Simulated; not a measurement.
# FeS: which magnetic state does the SCF reach?, part 2 of 3

Aim: see which self-consistent states FeS reaches from different starts at one fixed geometry, and which of them is lowest. FeS is taken in the deposited crystal structure (space group P4/nmm), 4 atoms in the cell. Source: COD entry 9011800; the sample's temperature and pressure aren't taken into account.

DFT LDA+U, PAW, plane waves, scalar-relativistic; U − J = 2.2 eV on Fe d.

**5. Spin on, no moments given (the program may seed its own), plain SCF**

The input, input.yaml:

```yaml
crystal:
  lattice:
    - [3.6735, 0.0, 0.0]
    - [0.0, 3.6735, 0.0]
    - [0.0, 0.0, 5.0328]
  atoms:
    - { symbol: Fe, position: [0.0, 0.0, 0.0] }
    - { symbol: Fe, position: [0.5, 0.5, 0.0] }
    - { symbol: S, position: [0.0, 0.5, 0.2602] }
    - { symbol: S, position: [0.5, 0.0, 0.7398] }
hamiltonian:
  xc: lda
  pseudopotentials: { kind: paw }
  hubbard: { sites: [{ species: Fe, l: d, u_eff: 2.2 }] }
basis:
  ecutwfc: 420
kpoints:
  mp_grid: { grid: [6, 6, 5] }
scf:
  occupations: { method: gaussian, width: 0.02 }
  lower_state_search: "off"
output:
  forces: true
  stress: true
magnetization:
  spin_polarized: true
```

Output:

```text
[... 2 lines as in an earlier run ...]
band count auto-derived: 30 (N_el = 44.0; filled up to band 22; 27 by the electrons, moments and atoms)
[... 9 lines as in an earlier run ...]
Bands: 30, of which v1, the nominal top of the filled ones, is band 22 counted from 1 (21 counted from 0)
[... 13 lines as in an earlier run ...]
SCF iter   1: F=—  HF=-10584.578239 eV  |F-HF|=—  |Δ(HF+E_count)|=         —  Δρ=1.34e-1 (↑1.34e-1 ↓1.34e-1)  dr2=7.62e1  dr2_m=0.00e0  M=0.000 μB ∫|m|=0.000 μB  β_m=0.30  ethr=3.10e-3  ⟨swp⟩=6.2  Hψ=3944  notcnv=0
preconditioner: auto → Resta (q_TF=auto, 2.538 Å⁻¹)  ε∞=8.4  [insulator: Δε(μ)=0.049 eV  Ē_g=8.762 eV  σ=0.020 eV  W_gap=0.89  n_scr=20 (ndim 8)  ℏωp=23.8 eV  f_vac=0.000  D(μ)=1.55/eV (n_scr^D=6)  ε∞_Penn≈8.4]
[... 1 line as in an earlier run ...]
SCF iter   2: F=—  HF=-10578.908048 eV  |F-HF|=—  |Δ(HF+E_count)|=    5.67e0  Δρ=8.77e-2 (↑8.77e-2 ↓8.77e-2)  dr2=1.23e1  dr2_m=0.00e0  M=0.000 μB ∫|m|=0.000 μB  β_m=0.25  ethr=3.10e-3  ⟨swp⟩=3.9  Hψ=2284  notcnv=0  defer=107
SCF iter   3: F=—  HF=-10576.937186 eV  |F-HF|=—  |Δ(HF+E_count)|=    1.97e0  Δρ=2.71e-2 (↑2.71e-2 ↓2.71e-2)  dr2=2.50e0  dr2_m=0.00e0  M=0.000 μB ∫|m|=0.000 μB  β_m=0.63  ethr=3.10e-3  ⟨swp⟩=2.9  Hψ=1970  notcnv=0  defer=106
SCF iter   4: F=—  HF=-10569.924516 eV  |F-HF|=—  |Δ(HF+E_count)|=    7.01e0  Δρ=2.03e-1 (↑2.02e-1 ↓2.03e-1)  dr2=6.28e-1  dr2_m=2.52e1  M=7.339 μB ∫|m|=7.340 μB  ethr=3.10e-3  ⟨swp⟩=2.7  Hψ=1923  notcnv=0  defer=111
Mixer restart at iter 4: flushing history
SCF iter   5: F=—  HF=-10574.872765 eV  |F-HF|=—  |Δ(HF+E_count)|=         —  Δρ=3.27e-2 (↑3.21e-2 ↓3.27e-2)  dr2=4.00e-1  dr2_m=4.49e-1  M=5.272 μB ∫|m|=5.293 μB  β_m=0.63  ethr=1.43e-3  ⟨swp⟩=4.3  Hψ=4320  notcnv=0  defer=135
SCF iter   6: F=—  HF=-10576.233882 eV  |F-HF|=—  |Δ(HF+E_count)|=    1.36e0  Δρ=1.10e-2 (↑9.26e-3 ↓1.10e-2)  dr2=6.22e-2  dr2_m=3.97e-2  M=5.510 μB ∫|m|=5.539 μB  β_m=0.77  ethr=9.10e-4  ⟨swp⟩=4.1  Hψ=3822  notcnv=0  defer=149
SCF iter   7: F=—  HF=-10576.574174 eV  |F-HF|=—  |Δ(HF+E_count)|=   3.40e-1  Δρ=1.09e-2 (↑1.09e-2 ↓3.23e-3)  dr2=3.84e-2  dr2_m=2.60e-2  M=5.636 μB ∫|m|=5.682 μB  β_m=0.88  ethr=1.41e-4  ⟨swp⟩=2.5  Hψ=2819  notcnv=0  defer=149
SCF iter   8: F=—  HF=-10576.628435 eV  |F-HF|=—  |Δ(HF+E_count)|=   5.43e-2  Δρ=1.53e-2 (↑6.34e-3 ↓1.53e-2)  dr2=2.81e-1  dr2_m=1.43e-2  M=5.754 μB ∫|m|=5.812 μB  β_m=0.69  ethr=8.73e-5  ⟨swp⟩=3.0  Hψ=3910  notcnv=0  defer=149  recentre
SCF iter   9: F=—  HF=-10576.586367 eV  |F-HF|=—  |Δ(HF+E_count)|=   4.21e-2  Δρ=1.11e-3 (↑4.44e-4 ↓1.11e-3)  dr2=2.88e-4  dr2_m=2.71e-4  M=5.667 μB ∫|m|=5.736 μB  β_m=0.69  ethr=8.73e-5  ⟨swp⟩=3.0  Hψ=3820  notcnv=0  defer=148
SCF iter  10: F=—  HF=-10576.587067 eV  |F-HF|=—  |Δ(HF+E_count)|=   7.00e-4  Δρ=9.43e-4 (↑2.90e-4 ↓9.43e-4)  dr2=1.66e-4  dr2_m=1.66e-4  M=5.660 μB ∫|m|=5.732 μB  β_m=0.85  ethr=6.56e-7  ⟨swp⟩=2.2  Hψ=3202  notcnv=0  defer=144
SCF iter  11: F=—  HF=-10576.588589 eV  |F-HF|=—  |Δ(HF+E_count)|=   1.52e-3  Δρ=7.31e-4 (↑2.76e-4 ↓7.31e-4)  dr2=8.68e-5  dr2_m=1.14e-4  M=5.656 μB ∫|m|=5.728 μB  β_m=0.92  ethr=3.77e-7  ⟨swp⟩=2.0  Hψ=3164  notcnv=0  defer=144
SCF iter  12: F=—  HF=-10576.591037 eV  |F-HF|=—  |Δ(HF+E_count)|=   2.45e-3  Δρ=9.79e-4 (↑2.42e-4 ↓9.79e-4)  dr2=1.77e-4  dr2_m=1.68e-4  M=5.654 μB ∫|m|=5.726 μB  β_m=0.96  ethr=1.97e-7  ⟨swp⟩=2.5  Hψ=3490  notcnv=0  defer=144
SCF iter  13: F=—  HF=-10576.592769 eV  |F-HF|=—  |Δ(HF+E_count)|=   1.73e-3  Δρ=1.16e-3 (↑2.13e-4 ↓1.16e-3)  dr2=2.51e-4  dr2_m=2.32e-4  M=5.651 μB ∫|m|=5.723 μB  β_m=0.40  ethr=1.97e-7  ⟨swp⟩=2.0  Hψ=2982  notcnv=0  defer=144
SCF iter  14: F=—  HF=-10576.590880 eV  |F-HF|=—  |Δ(HF+E_count)|=   1.89e-3  Δρ=1.02e-3 (↑2.96e-4 ↓1.02e-3)  dr2=2.27e-4  dr2_m=1.82e-4  M=5.653 μB ∫|m|=5.725 μB  β_m=0.27  ethr=1.97e-7  ⟨swp⟩=2.1  Hψ=3248  notcnv=0  defer=144
SCF iter  15: F=—  HF=-10576.592961 eV  |F-HF|=—  |Δ(HF+E_count)|=   2.08e-3  Δρ=1.32e-3 (↑1.55e-4 ↓1.32e-3)  dr2=6.27e-4  dr2_m=2.47e-4  M=5.648 μB ∫|m|=5.720 μB  β_m=0.84  ethr=1.97e-7  ⟨swp⟩=2.0  Hψ=3101  notcnv=0  defer=144
SCF iter  16: F=—  HF=-10576.598442 eV  |F-HF|=—  |Δ(HF+E_count)|=   5.48e-3  Δρ=2.71e-3 (↑4.66e-4 ↓2.71e-3)  dr2=4.51e-3  dr2_m=1.27e-3  M=5.596 μB ∫|m|=5.675 μB  β_m=0.71  ethr=1.97e-7  ⟨swp⟩=2.9  Hψ=3773  notcnv=0  defer=144  recentre
SCF iter  17: F=—  HF=-10576.588763 eV  |F-HF|=—  |Δ(HF+E_count)|=   9.68e-3  Δρ=7.67e-4 (↑4.70e-4 ↓7.67e-4)  dr2=8.63e-5  dr2_m=1.92e-4  M=5.655 μB ∫|m|=5.727 μB  β_m=0.96  ethr=1.97e-7  ⟨swp⟩=3.2  Hψ=4436  notcnv=0  defer=144
SCF iter  18: F=—  HF=-10576.591429 eV  |F-HF|=—  |Δ(HF+E_count)|=   2.67e-3  Δρ=1.02e-3 (↑5.73e-4 ↓1.02e-3)  dr2=2.62e-4  dr2_m=2.39e-4  M=5.652 μB ∫|m|=5.722 μB  β_m=0.36  ethr=1.96e-7  ⟨swp⟩=2.3  Hψ=3565  notcnv=0  defer=144
SCF iter  19: F=—  HF=-10576.589163 eV  |F-HF|=—  |Δ(HF+E_count)|=   2.27e-3  Δρ=7.80e-4 (↑3.55e-4 ↓7.80e-4)  dr2=1.11e-4  dr2_m=1.64e-4  M=5.655 μB ∫|m|=5.727 μB  β_m=0.99  ethr=1.96e-7  ⟨swp⟩=2.3  Hψ=3349  notcnv=0  defer=144
SCF iter  20: F=—  HF=-10576.586355 eV  |F-HF|=—  |Δ(HF+E_count)|=   2.81e-3  Δρ=9.59e-4 (↑3.94e-4 ↓9.59e-4)  dr2=1.95e-4  dr2_m=1.91e-4  M=5.658 μB ∫|m|=5.730 μB  β_m=0.31  ethr=1.96e-7  ⟨swp⟩=2.7  Hψ=3674  notcnv=0  defer=144
SCF iter  21: F=—  HF=-10576.582714 eV  |F-HF|=—  |Δ(HF+E_count)|=   3.64e-3  Δρ=1.72e-3 (↑1.01e-3 ↓1.72e-3)  dr2=3.97e-4  dr2_m=9.12e-4  M=5.694 μB ∫|m|=5.760 μB  β_m=0.05  ethr=1.96e-7  ⟨swp⟩=2.3  Hψ=3386  notcnv=0  defer=144  recentre
SCF iter  22: F=—  HF=-10576.588730 eV  |F-HF|=—  |Δ(HF+E_count)|=   6.02e-3  Δρ=7.53e-4 (↑4.29e-4 ↓7.53e-4)  dr2=8.41e-5  dr2_m=1.71e-4  M=5.655 μB ∫|m|=5.727 μB  β_m=0.09  ethr=1.96e-7  ⟨swp⟩=2.9  Hψ=4105  notcnv=0  defer=144
SCF iter  23: F=—  HF=-10576.595028 eV  |F-HF|=—  |Δ(HF+E_count)|=   6.30e-3  Δρ=1.46e-3 (↑3.77e-4 ↓1.46e-3)  dr2=8.83e-4  dr2_m=3.07e-4  M=5.636 μB ∫|m|=5.709 μB  β_m=0.19  ethr=1.91e-7  ⟨swp⟩=2.8  Hψ=4159  notcnv=0  defer=144  recentre
SCF iter  24: F=—  HF=-10576.594389 eV  |F-HF|=—  |Δ(HF+E_count)|=   6.38e-4  Δρ=1.41e-3 (↑3.50e-4 ↓1.41e-3)  dr2=7.39e-4  dr2_m=2.90e-4  M=5.640 μB ∫|m|=5.712 μB  β_m=0.29  ethr=1.91e-7  ⟨swp⟩=1.9  Hψ=2301  notcnv=0  defer=144
SCF iter  25: F=—  HF=-10576.611078 eV  |F-HF|=—  |Δ(HF+E_count)|=   1.67e-2  Δρ=1.05e-2 (↑5.25e-3 ↓1.05e-2)  dr2=3.01e-2  dr2_m=3.55e-2  M=5.332 μB ∫|m|=5.467 μB  β_m=0.23  ethr=1.91e-7  ⟨swp⟩=3.1  Hψ=4204  notcnv=0  defer=144  recentre
SCF iter  26: F=—  HF=-10576.606830 eV  |F-HF|=—  |Δ(HF+E_count)|=   4.25e-3  Δρ=8.45e-3 (↑3.90e-3 ↓8.45e-3)  dr2=2.23e-2  dr2_m=2.17e-2  M=5.406 μB ∫|m|=5.524 μB  β_m=0.35  ethr=1.91e-7  ⟨swp⟩=2.0  Hψ=3283  notcnv=0  defer=144
SCF iter  27: F=—  HF=-10576.592968 eV  |F-HF|=—  |Δ(HF+E_count)|=   1.39e-2  Δρ=1.12e-3 (↑3.28e-4 ↓1.12e-3)  dr2=2.95e-4  dr2_m=2.16e-4  M=5.649 μB ∫|m|=5.720 μB  β_m=0.41  ethr=1.91e-7  ⟨swp⟩=3.1  Hψ=4202  notcnv=0  defer=144
SCF iter  28: F=—  HF=-10576.606027 eV  |F-HF|=—  |Δ(HF+E_count)|=   1.31e-2  Δρ=7.96e-3 (↑3.65e-3 ↓7.96e-3)  dr2=1.99e-2  dr2_m=1.92e-2  M=5.419 μB ∫|m|=5.534 μB  β_m=0.73  ethr=1.91e-7  ⟨swp⟩=3.1  Hψ=4631  notcnv=0  defer=145  recentre
SCF iter  29: F=—  HF=-10576.600171 eV  |F-HF|=—  |Δ(HF+E_count)|=   5.86e-3  Δρ=3.93e-3 (↑1.15e-3 ↓3.93e-3)  dr2=7.35e-3  dr2_m=3.49e-3  M=5.550 μB ∫|m|=5.637 μB  β_m=0.44  ethr=1.91e-7  ⟨swp⟩=2.3  Hψ=3470  notcnv=0  defer=146
SCF iter  30: F=—  HF=-10576.592332 eV  |F-HF|=—  |Δ(HF+E_count)|=   7.84e-3  Δρ=1.05e-3 (↑6.45e-4 ↓1.05e-3)  dr2=2.55e-4  dr2_m=3.04e-4  M=5.649 μB ∫|m|=5.718 μB  β_m=0.93  ethr=1.91e-7  ⟨swp⟩=3.0  Hψ=4008  notcnv=0  defer=146
SCF iter  31: F=—  HF=-10576.585512 eV  |F-HF|=—  |Δ(HF+E_count)|=   6.82e-3  Δρ=1.11e-3 (↑4.23e-4 ↓1.11e-3)  dr2=2.49e-4  dr2_m=2.62e-4  M=5.662 μB ∫|m|=5.734 μB  β_m=0.97  ethr=1.91e-7  ⟨swp⟩=3.2  Hψ=4510  notcnv=0  defer=146
SCF iter  32: F=—  HF=-10576.586320 eV  |F-HF|=—  |Δ(HF+E_count)|=   8.08e-4  Δρ=1.04e-3 (↑3.22e-4 ↓1.04e-3)  dr2=5.22e-4  dr2_m=1.55e-4  M=5.669 μB ∫|m|=5.741 μB  β_m=0.10  ethr=1.91e-7  ⟨swp⟩=2.2  Hψ=3196  notcnv=0  defer=146
SCF iter  33: F=—  HF=-10576.587934 eV  |F-HF|=—  |Δ(HF+E_count)|=   1.61e-3  Δρ=1.52e-3 (↑1.27e-3 ↓1.52e-3)  dr2=6.93e-4  dr2_m=9.41e-4  M=5.660 μB ∫|m|=5.736 μB  β_m=0.08  ethr=1.91e-7  ⟨swp⟩=2.0  Hψ=3074  notcnv=0  defer=146
SCF iter  34: F=—  HF=-10576.591811 eV  |F-HF|=—  |Δ(HF+E_count)|=   3.88e-3  Δρ=2.13e-3 (↑1.56e-3 ↓2.13e-3)  dr2=9.07e-4  dr2_m=1.74e-3  M=5.655 μB ∫|m|=5.731 μB  β_m=0.26  ethr=1.91e-7  ⟨swp⟩=3.0  Hψ=3946  notcnv=0  defer=146
SCF iter  35: F=—  HF=-10576.611327 eV  |F-HF|=—  |Δ(HF+E_count)|=   1.95e-2  Δρ=1.20e-2 (↑7.02e-3 ↓1.20e-2)  dr2=2.88e-2  dr2_m=5.29e-2  M=5.338 μB ∫|m|=5.479 μB  ethr=1.91e-7  ⟨swp⟩=1.1  Hψ=6784  notcnv=0
Mixer restart at iter 35: flushing history
iteration 35: the SCF's residuals had fallen too slowly under its mixing. It goes on by minimising its free energy, and can end on another state than longer mixing would; under `scf.algorithm: density_mixing` no SCF does so, but by `scf.convergence.dm_fallback`
SCF iter  36: F=—  HF=-10576.669259 eV  |F-HF|=—  |Δ(HF+E_count)|=   5.79e-2  Δρ=6.47e-3 (↑6.47e-3 ↓1.83e-3)  dr2=3.54e-2  dr2_m=5.35e-3  M=4.900 μB ∫|m|=5.118 μB  ethr=1.91e-7  ⟨swp⟩=4.5  Hψ=14299  notcnv=0
SCF iter  37: F=—  HF=-10576.665175 eV  |F-HF|=—  |Δ(HF+E_count)|=   4.08e-3  Δρ=1.51e-3 (↑1.51e-3 ↓1.06e-3)  dr2=7.63e-4  dr2_m=9.53e-4  M=4.899 μB ∫|m|=5.109 μB  ethr=1.91e-7  ⟨swp⟩=4.4  Hψ=10727  notcnv=0
SCF iter  38: F=—  HF=-10576.665614 eV  |F-HF|=—  |Δ(HF+E_count)|=   4.40e-4  Δρ=1.00e-4 (↑5.47e-5 ↓1.00e-4)  dr2=1.88e-5  dr2_m=1.03e-6  M=4.896 μB ∫|m|=5.101 μB  ethr=1.91e-7  ⟨swp⟩=3.7  Hψ=9013  notcnv=0
SCF iter  39: F=—  HF=-10576.665611 eV  |F-HF|=—  |Δ(HF+E_count)|=   3.71e-6  Δρ=1.02e-5 (↑1.02e-5 ↓9.69e-6)  dr2=5.55e-8  dr2_m=4.58e-8  M=4.895 μB ∫|m|=5.101 μB  ethr=2.27e-10  ⟨swp⟩=5.8  Hψ=8173  notcnv=0
SCF iter  40: F=-10576.665611 eV  HF=-10576.665611 eV  |F-HF|=9.06e-10  |Δ(HF+E_count)|=   3.24e-8  Δρ=1.02e-6 (↑5.20e-7 ↓1.02e-6)  dr2=9.32e-10  dr2_m=1.08e-10  M=4.895 μB ∫|m|=5.101 μB  ethr=1.26e-10  ⟨swp⟩=1.8  Hψ=5249  notcnv=0
SCF iter  41: F=-10576.665611 eV  HF=-10576.665611 eV  |F-HF|=9.17e-10  |Δ(HF+E_count)|=  1.09e-11  Δρ=1.02e-6 (↑5.22e-7 ↓1.02e-6)  dr2=9.36e-10  dr2_m=1.08e-10  M=4.895 μB ∫|m|=5.101 μB  ethr=2.12e-12  ⟨swp⟩=1.0  Hψ=5829  notcnv=0
the last iteration of the SCF fills more bands at one k-point than at another: 22 at σ=↑ k=11 and 26 at σ=↑ k=18; 19 at σ=↓ k=0 and 20 at σ=↓ k=9 (a band counts as filled where it holds over half of its capacity, the bands of one level by their mean; [...]
SCF 1 converged in 41 iterations: F = -10576.665611 eV  dr2 = 9.36e-10
SCF converged after 41 iterations
Magnetization: 4.8953 μB (24.4476 up, 19.5524 down)
Absolute magnetization: 5.1032 μB (∫|ρ↑−ρ↓|, with the PAW one-centre terms)
Spin contamination: 0.1820 ħ² per cell (⟨S²⟩ above its minimum at these occupations)
Per-site moments (μB) at R_I (Å): [(2.3236953655140113, 0.9305081453144763), (2.3236953655140113, 0.9305081453144763), (-0.03457446418520825, 0.9305081453144763), (-0.03457446418520853, 0.9305081453144763)]
Free energy (F): -10576.665611 eV
Harris-Foulkes:  -10576.665611 eV  (|F-HF|=9.17e-10)
Internal energy: -10576.665277 eV  (E = F + TS)
E sigma→0 (E₀):  -10576.665444 eV
Entropy (-TS):   -0.000333 eV (-0.083 meV/atom)
Fermi energy:    9.236499 eV
--- Per-component energies (eV) ---
  E_band       = -700.815449
  E_kinetic    = 915.922190
  E_local      = -7437.982429  (includes V_loc(G=0)·N_el)
  E_nonlocal   = 512.142725
  E_hartree    = 3204.051762
  E_xc         = -425.106938
  E_vxc        = -476.534890  (∫ρ·V_xc dr)
  E_hubbard    = 2.884736  (on-site DFT+U / exact-exchange correction)
  E_vhub       = -9.220953  (the Hubbard potential's part of the band-sum identity)
  E_paw        = -3752.510704  (= ΣΔE_a)
  E_vpaw       = -613.245621  (= ΣTr[D̂ρ^β])
  E_aug_tail   = 0.001490  (compensation charges beyond the density's cutoff)
  E_ewald      = -3597.177576
  E_core_change = 1.109466  (= ΣΔE_core)
  E_smearing   = -0.000333  (= −TS)
  E_closure    = 0.000000  (closes the sum)
  Σ components = -10576.665611   (vs F -10576.665611, Δ=0.00e0)
--- Forces (eV/Å), atoms counted from 1 ---
  atom   1  Fe     0.00000000     0.00000000     0.00000000
  atom   2  Fe     0.00000000     0.00000000     0.00000000
  atom   3  S      0.00000000     0.00000000     0.30749659
  atom   4  S      0.00000000     0.00000000    -0.30749659
  max |Σ_I F_I| component: 5.55e-17 eV/Å
--- Stress (GPa, compression-positive) ---
       -5.357231       0.000000       0.000000
        0.000000      -5.357231       0.000000
        0.000000       0.000000       0.018852
  P = ⅓ Tr σ = -3.5652 GPa (-35.652 kbar)
--- Band table (eV; the first three rows and the last of 60) ---
  k-point 0 ↑: bands = ["-78.1870", "-78.1499", "-44.9114", "-44.9114", "-44.7573", "-44.7573", "-44.2394", "-44.2013", "-5.2773", "-3.8509", "2.8575", "3.6396", "3.8367", "3.8367", "4.3413", "5.0502", "5.0502", "6.7447", "6.9166", "7.5491", "7.6866", "7.6866", "7.7875", "9.6355", "10.6249", "10.6249", "12.2315", "13.6513", "14.7589", "16.2932"]
  k-point 1 ↑: bands = ["-78.1870", "-78.1499", "-44.9114", "-44.9114", "-44.7573", "-44.7573", "-44.2395", "-44.2013", "-5.1739", "-3.9866", "2.7813", "3.7351", "3.7777", "3.7777", "4.3423", "5.1254", "5.1254", "6.7443", "6.9458", "7.6083", "7.7673", "7.7673", "7.7875", "9.3182", "10.4235", "10.4235", "12.9275", "13.8383", "14.7908", "16.4040"]
  k-point 2 ↑: bands = ["-78.1870", "-78.1498", "-44.9114", "-44.9114", "-44.7573", "-44.7573", "-44.2395", "-44.2013", "-4.9277", "-4.2846", "2.7005", "3.6946", "3.6946", "3.8406", "4.3438", "5.2327", "5.2327", "6.7437", "6.9939", "7.6768", "7.7875", "7.9287", "7.9287", "9.0087", "10.0824", "10.0824", "14.0461", "14.2468", "14.8711", "15.9129"]
  k-point 29 ↓: bands = ["-75.5160", "-75.5160", "-42.2576", "-42.2576", "-42.0420", "-42.0420", "-41.8924", "-41.8924", "-3.7044", "-3.7044", "3.6126", "3.6126", "5.1218", "5.1218", "5.8869", "5.8869", "7.7741", "7.7741", "8.6470", "8.6470", "10.0294", "10.0294", "10.4480", "10.4480", "10.9687", "10.9687", "16.2088", "16.2088", "17.4805", "17.4805"]
Occupation matrices written to <dir>
```

Run time: 39 s. Hardware: 2 threads of an Arm CPU, shared host; peak memory 0.57 GiB.

The state reached is ferromagnetic, site moments Fe1 2.32, Fe2 2.32 μB, total 4.90 μB per cell, no gap on the k-mesh. Against step 3, the lowest until now, it is 166 meV/atom higher.

**6. Parallel moments scaled by 0.2, plain SCF**

input.yaml: that of step 5 with these lines changed.

```diff
@@ -6,6 +6,8 @@
   atoms:
-    - { symbol: Fe, position: [0.0, 0.0, 0.0] }
-    - { symbol: Fe, position: [0.5, 0.5, 0.0] }
+    - { symbol: Fe, position: [0.0, 0.0, 0.0], spin: 0.8 }
+    - { symbol: Fe, position: [0.5, 0.5, 0.0], spin: 0.8 }
     - { symbol: S, position: [0.0, 0.5, 0.2602] }
     - { symbol: S, position: [0.5, 0.0, 0.7398] }
+magnetization:
+  spin_polarized: true
 hamiltonian:
@@ -24,3 +26 @@
   stress: true
-magnetization:
-  spin_polarized: true
```

Output (excerpt; [...] marks lines left out):

```text
[... 11 lines as in an earlier run ...]
Bands: 28, of which v1, the nominal top of the filled ones, is band 22 counted from 1 (21 counted from 0)
[... 12 lines as in an earlier run ...]
Starting moments: Σ|m| = 1.6 μB on 2 of 4 sites
[... 2 lines as in an earlier run ...]
[...]
  atom   1  Fe     0.00000000     0.00000000     0.00000000
  atom   2  Fe     0.00000000     0.00000000     0.00000000
  atom   3  S      0.00000000     0.00000000    -2.27789735
  atom   4  S      0.00000000     0.00000000     2.27789735
[...]
--- Stress (GPa, compression-positive) ---
      -20.735309       0.000000       0.000000
        0.000000     -20.735309       0.000000
        0.000000       0.000000     -14.307351
  P = ⅓ Tr σ = -18.5927 GPa (-185.927 kbar)
Occupation matrices written to <dir>
```

Wall time 11 s (2 threads of an Arm CPU, shared host); peak memory 0.42 GiB.

End: ferromagnetic, site moments Fe1 0.48, Fe2 0.48 μB, total 0.77 μB per cell, no gap on the k-mesh. It lies 216 meV/atom above the lowest state so far (step 3).

**7. Moments ++ scaled by 0.65, plain SCF**

input.yaml: that of step 6 with these lines changed.

```diff
@@ -6,4 +6,4 @@
   atoms:
-    - { symbol: Fe, position: [0.0, 0.0, 0.0], spin: 0.8 }
-    - { symbol: Fe, position: [0.5, 0.5, 0.0], spin: 0.8 }
+    - { symbol: Fe, position: [0.0, 0.0, 0.0], spin: 2.6 }
+    - { symbol: Fe, position: [0.5, 0.5, 0.0], spin: 2.6 }
     - { symbol: S, position: [0.0, 0.5, 0.2602] }
```

Output (excerpt; [...] marks lines left out):

```text
[... 24 lines as in an earlier run ...]
Starting moments: Σ|m| = 5.2 μB on 2 of 4 sites
[... 2 lines as in an earlier run ...]
SCF iter   1: F=—  HF=-10582.140442 eV  |F-HF|=—  |Δ(HF+E_count)|=         —  Δρ=1.91e-1 (↑6.10e-2 ↓1.91e-1)  dr2=6.25e1  dr2_m=3.72e0  M=2.090 μB ∫|m|=2.879 μB  β_m=0.30  ethr=3.10e-3  ⟨swp⟩=6.5  Hψ=8043  notcnv=0
[...]
[... 1 line as in an earlier run ...]
[...]
Spin contamination: 0.1820 ħ² per cell (⟨S²⟩ above its minimum at these occupations)
Per-site moments (μB) at R_I (Å): [(2.3236884654985, 0.9305081453144763), (2.3236884654985, 0.9305081453144763), (-0.03457563638276166, 0.9305081453144763), (-0.034575636382761704, 0.9305081453144763)]
Free energy (F): -10576.665611 eV
[...]
E sigma→0 (E₀):  -10576.665444 eV
Entropy (-TS):   -0.000334 eV (-0.083 meV/atom)
Fermi energy:    9.236518 eV
[... 29 lines left out: energy terms, forces, stress ...]
Occupation matrices written to <dir>
```

It took 7.7 s on 2 threads of an Arm CPU, shared host; peak memory 0.43 GiB.

This is the state of step 5 again (ferromagnetic), after 18 iterations.

[end of part 2 of 3]
